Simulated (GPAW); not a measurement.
Runs of GPAW 26.7.0 on ZnS (Wurtzite-2H). Symmetry: P6_3mc, No. 186, hexagonal system. The conventional cell has a = 3.811 Å, b = 3.811 Å, c = 6.234 Å, α = 90.00°, β = 90.00°, γ = 120.00°. Zn (site symmetry 3m) is surrounded by 4 S at 2.31 to 2.40 Å. S (site symmetry 3m) has 4 Zn at 2.31 to 2.40 Å as nearest neighbours. 

| task | level | potentials or basis | cell | data set | eigensolver | optimizer | fmax | max steps | gap on the mesh (eV) | pressure (GPa) | V0 of scaled cells (Å³/atom) | relaxed volume (Å³/atom) | B0 (GPa) | largest force (eV/Å) |
| --- | --- | --- | --- | --- | --- | --- | --- | --- | --- | --- | --- | --- | --- | --- |
| equation of state | PBE | JTH PAW 2.0, PBE, pw | as given | S jth, Zn jth | - | - | - | - | - | - | 20.16 | - | 66 | - |
| equation of state | LDA | JTH PAW 2.0, LDA, pw | as given | S jth, Zn jth | - | - | - | - | - | - | 18.59 | - | 89 | - |
| relaxation of cell and atoms | OLYP | PAW data sets generated in the run's folder for this functional, pw | relaxed to -1 GPa | - | davidson | BFGS | 0.02 eV/Å | 100 | 2.28 | -1.0 | - | - | - | 0.01 |
| relaxation of cell and atoms | rSCAN+D3(BJ) | GPAW PAW data sets (gpaw-data 1.2.1), pw | relaxed | - | - | FIRE | 0.02 eV/Å | 40 | 2.89 | 0.0 | - | (a) | - | 0.02 |
| equation of state | LDA | PAW data sets generated in the run's folder for this functional, pw | as given | - | - | - | - | - | - | - | (c) | - | 86 | - |
| relaxation of cell and atoms | BLYP+D4 | PAW data sets generated in the run's folder for this functional, pw | relaxed to 10 GPa | - | davidson | BFGS | 0.05 eV/Å | 40 | 2.68 | 9.9 | - | - | - | 0.03 |
| relaxation of cell and atoms | OLYP+D3 | PAW data sets generated in the run's folder for this functional, pw | relaxed | - | davidson | BFGS | 0.02 eV/Å | 100 | 2.85 | 0.0 | - | 19.01 | - | 0.01 |
| band structure | BEEF-vdW | GPAW PAW data sets (gpaw-data 1.2.1), pw | as given | - | - | - | - | - | 2.46 | - | - | - | - | (b) |
| relaxation of cell and atoms | BLYP+D3(BJ) | PAW data sets generated in the run's folder for this functional, pw | relaxed | - | davidson | BFGS | 0.05 eV/Å | 100 | 2.25 | 0.2 | - | 19.33 | - | 0.01 |
| relaxation of cell and atoms | BLYP | PAW data sets generated in the run's folder for this functional, pw | relaxed | - | davidson | BFGS | 0.02 eV/Å | 40 | (d) | 0.0 | - | 21.15 | - | 0.01 |

Alike in all rows: no spin polarisation; k mesh 6 × 6 × 3; cutoff (eV) 600; smearing fermi-dirac 0.05 eV.

Q: Estimate the missing entries.

A: (a) 19.12; (b) 0.35; (c) 18.55; (d) 1.84.

Caveats: the real-space grid changes only in steps as the cell moves (some runs); the cell was scaled at fixed shape and fractional positions, which overstates the stiffness of a crystal with free parameters, most of all of layers and chains (some runs); the program truncates these outside data sets (some runs); the PAW data sets were made with another functional, which shifts forces and pressure a little (some runs).

Cost: 10 timed runs behind this (inputs of 4 atoms) needed 80 s to 20 min of wall time each (median 2.6 min), on one thread of various AMD EPYC and Intel Xeon processors. For example: BEEF-vdW band structure, 80 s; PBE equation of state, 1.7 min; OLYP+D3 cell relaxation, 2.1 min; LDA equation of state (2 runs), 2.7 to 3.6 min each; OLYP cell relaxation, 3.2 min; rSCAN+D3(BJ) cell relaxation, 20 min. Each time covers all that its run computed. The hosts were shared with other jobs, which can slow a run.
